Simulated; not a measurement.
# Relativistic treatment of AlPt

```yaml
crystal:
  lattice:
    - [3.09155, 0.00000, 0.00000]
    - [0.00000, 3.09155, 0.00000]
    - [0.00000, 0.00000, 3.09155]
  atoms:
    - { symbol: Al, position: [0.00000, 0.00000, 0.00000] }
    - { symbol: Pt, position: [0.50000, 0.50000, 0.50000] }
```

Atom numbers follow the list: Al1, Pt2.

The conventional cell has a = 3.092 Å, b = 3.092 Å, c = 3.092 Å, α = 90.00°, β = 90.00°, γ = 90.00°. Al (atom 1) is surrounded by 8 Pt at 2.68 Å. Pt (atom 2) is surrounded by 8 Al at 2.68 Å.

The cell is the one relaxed in the Materials Project (mp-10903), not relaxed further here; entries there can be hypothetical.

Spin polarisation is left out, and whether a magnetic state lies lower isn't shown here.

One fixed cell is solved with r²SCAN by LAPW (all electrons) under different relativistic treatments. Pressure is positive in compression.

Spin–orbit coupling is left out, though it moves levels of the heavy atoms by tenths of an eV or more.

Numerical set-up: a Γ-centred 11×11×11 k mesh, Fermi–Dirac smearing of 0.03 eV, basis error target 1 meV/atom, no spin polarisation.

| setting | P (GPa) | lowest level at Γ above −25 eV, from the valence-band top or, without a gap, the Fermi level (eV) |
| --- | --- | --- |
| scalar-relativistic | ? | ? |
| non-relativistic | 13.32 | -11.04 |

Problem. What belongs in the row "scalar-relativistic", column "P (GPa)"?

Solution. -4.60.

Problem. Fill in "lowest level at Γ above −25 eV, from the valence-band top or, without a gap, the Fermi level (eV)" for the row "scalar-relativistic".

Solution. -12.18.

Time and hardware: of two timed runs behind this (inputs of 2 atoms), the shorter took 13 s of wall time and the longer 29 s, on one thread (processor not recorded). The program was a development build.
